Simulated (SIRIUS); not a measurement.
## MnO: band structure with EV93PW91

Crystal: MnO.

```
Mn O
1.0
     0.00000    2.22391    2.22391
     2.22391    0.00000    2.22391
     2.22391    2.22391    0.00000
Mn O
1 1
Direct
  0.00000 0.00000 0.00000
  0.50000 0.50000 0.50000
```

The cell is a database's computed one.

| Quantity | Value |
| --- | --- |
| Program | SIRIUS 7.12.0 |
| Task | band structure |
| Functional | EV93PW91 |
| Potentials or basis | all-electron FP-LAPW (ZORA valence) |
| Cutoff | 276 eV |
| Basis | apw+lo standard |
| k mesh | 10 × 10 × 10 |
| Occupations | fermi-dirac, width 0.1 eV |
| Spin | spin-orbit coupling, no magnetisation |
| Muffin tin radii | Mn 2.4, O 1.6 bohr |
| Basis cutoff (gk_cutoff) | 4.5 1/bohr |
| Cutoff of density and potential (pw_cutoff) | 23 1/bohr |
| lmax of the basis | 12 |
| lmax of density and potential | 8 |
| Valence relativity | zora |
| Core states | Mn 1s2s2p, O 1s |
| Local orbitals (radial functions) | Mn 13, O 10 |
| Reference energy of the basis | 0.25 Ha |
| Coordinate units | A |
| Smallest sphere radius times basis cutoff | 7.2 |
| Start of the SCF | LDA density |

| Property | Result |
| --- | --- |
| Band gap along the path | none (metal or under the smearing width) |
| All electrons inside the program's atomic spheres | Mn 23.63; O 7.12 (radii Mn 2.4, O 1.6 bohr) |

Levels at the corners of the path, in eV from the Fermi level:
```csv
point,band 20,band 21,band 22,band 23,band 24,band 25
Γ,-1.13,-1.13,-1.13,-0.30,-0.30,-0.30
X,0.08,0.13,0.13,0.18,0.18,0.39
W,-0.56,0.11,0.11,0.35,0.35,1.15
K,-0.05,0.03,0.04,0.57,0.57,1.05
Γ,-1.13,-1.13,-1.13,-0.30,-0.30,-0.30
L,-0.18,-0.02,-0.02,1.89,1.89,1.90
U,-0.05,0.03,0.03,0.57,0.57,1.05
W,-0.56,0.11,0.11,0.35,0.35,1.15
L,-0.18,-0.02,-0.02,1.89,1.89,1.90
K,-0.05,0.03,0.04,0.57,0.57,1.05
```

Run time: 3.5 min on 1 thread of Arm Neoverse V1, on a shared host, peak memory 1.3 GiB.

Caveat: spin-orbit coupling enters by second variation, whose total energy isn't converged in the number of states and isn't listed, and the forces lack its term; the run has no spin polarisation; semilocal functionals often make such compounds metallic where correlation or magnetic order opens a gap, which also shifts bond lengths. Spin polarisation is off, so any magnetic state and its effect on volume and gap are missing.
